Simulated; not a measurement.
The cell is COD entry 9008834, as deposited and not checked against the literature; nothing was relaxed. The listed cell was then made from it by scaling, straining or moving an atom.

BN: DFT, PBE, PAW with the program's default frozen-core files, scalar-relativistic. What sets it apart from a plain run of this crystal: volume scaled by 1.01.

Command: `dft run input.yaml --threads 1 --pin off --max-ram 3072MiB --backend cpu --events-out ev --progress --plain --runs-dir out` The run took 2.4 s on 1 thread of Intel(R) Xeon(R) Platinum 8259CL CPU @ 2.50GHz (Skylake/Cascade Lake) (shared host), peak memory 0.36 GiB.

```yaml
crystal:
  lattice:
    - [0.0, 1.8135050275, 1.8135050275]
    - [1.8135050275, 0.0, 1.8135050275]
    - [1.8135050275, 1.8135050275, 0.0]
  atoms:
    - { symbol: B, position: [0.0, 0.0, 0.0] }
    - { symbol: "N", position: [0.75, 0.75, 0.75] }
kpoints:
  mp_grid: { grid: [13, 13, 13] }
scf:
  occupations: { method: fermi_dirac, width: 0.03 }
hamiltonian:
  xc: pbe
  pseudopotentials: { kind: paw }
output:
  forces: true
  stress: true
  eigenvalues: true
  efg: { contact_densities: true }
  write_density: true
  write_potential: true
  elf: true
  volumetric_format: npy
```

Output (standing set-up lines are left out):

```
Crystal: 2 atoms, lattice volume = 11.929 Å³
SCF iter   1: F=—  HF=-542.275652 eV  |F-HF|=—  |Δ(HF+E_count)|=         —  Δρ=1.61e-3  dr2=1.69e-4  ethr=1.77e-3  ⟨swp⟩=4.5  Hψ=4288  notcnv=0
preconditioner: auto → none  [insulator: Δε(μ)=4.539 eV  Ē_g=19.870 eV  σ=0.030 eV  W_gap=1.00  n_scr=0 (ndim 8)  ℏωp=30.4 eV  f_vac=0.000  D(μ)=0.00/eV (n_scr^D=0)  ε∞_Penn≈3.3]
SCF iter   2: F=—  HF=-542.275769 eV  |F-HF|=—  |Δ(HF+E_count)|=   1.18e-4  Δρ=8.36e-4  dr2=2.38e-5  ethr=2.12e-6  ⟨swp⟩=2.1  Hψ=1666  notcnv=0
SCF iter   3: F=—  HF=-542.275811 eV  |F-HF|=—  |Δ(HF+E_count)|=   4.19e-5  Δρ=3.69e-4  dr2=5.67e-6  ethr=2.97e-7  ⟨swp⟩=2.2  Hψ=970  notcnv=0
iter 4 did not close the SCF: its close was put off for the readings that it lacked (scf_convergence_deferred on its scf_iter line)
SCF iter   4: F=-542.275825 eV  HF=-542.275825 eV  |F-HF|=1.75e-8  |Δ(HF+E_count)|=   1.38e-5  Δρ=2.43e-5  dr2=2.31e-8  ethr=7.08e-8  ⟨swp⟩=2.4  Hψ=982  notcnv=0
iter 5 did not close the SCF: its close was put off for the readings that it lacked (scf_convergence_deferred on its scf_iter line)
SCF iter   5: F=-542.275825 eV  HF=-542.275825 eV  |F-HF|=5.37e-9  |Δ(HF+E_count)|=   1.69e-8  Δρ=8.84e-6  dr2=2.46e-9  ethr=2.88e-10  ⟨swp⟩=2.0  Hψ=854  notcnv=0
SCF iter   6: F=-542.275825 eV  HF=-542.275825 eV  |F-HF|=1.71e-11  |Δ(HF+E_count)|=   6.03e-9  Δρ=4.23e-7  dr2=9.85e-12  ethr=3.08e-11  ⟨swp⟩=4.3  Hψ=3001  notcnv=0
SCF 1 converged in 6 iterations: F = -542.275825 eV  dr2 = 9.85e-12
  greatest PAW one-centre occupation: 0.786 electrons in one spin orbital (limit 2), on the N atom at site 1 (counted from 0), in its partial waves of l = 0
SCF converged after 6 iterations
Free energy (F): -542.275825 eV
Harris-Foulkes:  -542.275825 eV  (|F-HF|=1.71e-11)
Internal energy: -542.275825 eV  (E = F + TS)
E sigma→0 (E₀):  -542.275825 eV
Fermi energy:    13.277792 eV
--- Per-component energies (eV) ---
  E_band       = 25.565691
  E_kinetic    = 185.028896
  E_local      = -176.279225  (includes V_loc(G=0)·N_el)
  E_nonlocal   = 56.501033
  E_hartree    = 49.366802
  E_xc         = -93.301771
  E_vxc        = -116.040166  (∫ρ·V_xc dr)
  E_paw        = -206.393725  (= ΣΔE_a)
  E_vpaw       = -22.378548  (= ΣTr[D̂ρ^β])
  E_aug_tail   = 0.000103  (compensation charges beyond the density's cutoff)
  E_ewald      = -357.197937
  E_smearing   = -0.000000  (= −TS)
  E_closure    = -0.000000  (closes the sum)
  Σ components = -542.275825   (vs F -542.275825, Δ=0.00e0)
--- Forces (eV/Å), atoms counted from 1 ---
  atom   1  B     -0.00000000     0.00000000     0.00000000
  atom   2  N      0.00000000     0.00000000     0.00000000
  max |Σ_I F_I| component: 5.74e-16 eV/Å
--- Stress (GPa, compression-positive) ---
       -0.708818       0.000000      -0.000000
        0.000000      -0.708818       0.000000
       -0.000000       0.000000      -0.708818
  P = ⅓ Tr σ = -0.7088 GPa (-7.088 kbar)
--- PAW observables at the nuclei: V_zz in 10²¹ V/m², potentials from the cell's mean, atoms counted from 1 ---
  atom   1  B  V_zz =    +0.000000   η = 0.0000   by run symmetry: forbidden
            electrostatic potential = -327.449150 V   contact ρ = 485.889611 e/Å³
  atom   2  N  V_zz =    +0.000000   η = 0.0000   by run symmetry: forbidden
            electrostatic potential = -517.690631 V   contact ρ = 1411.251306 e/Å³
--- Band table (eV; the first three rows and the last of 84) ---
  k-point 0: bands = ["-9.0990", "11.0202", "11.0202", "11.0202", "19.8033", "19.8033", "19.8033", "21.1810"]
  k-point 1: bands = ["-8.9560", "10.2397", "10.8673", "10.8673", "19.9711", "20.0361", "20.0361", "21.6765"]
  k-point 2: bands = ["-8.5315", "8.3902", "10.4830", "10.4830", "20.2336", "20.5983", "20.5983", "22.8822"]
  k-point 83: bands = ["-3.3603", "3.2476", "4.1406", "5.0384", "20.4539", "23.9302", "25.0321", "26.4409"]
```
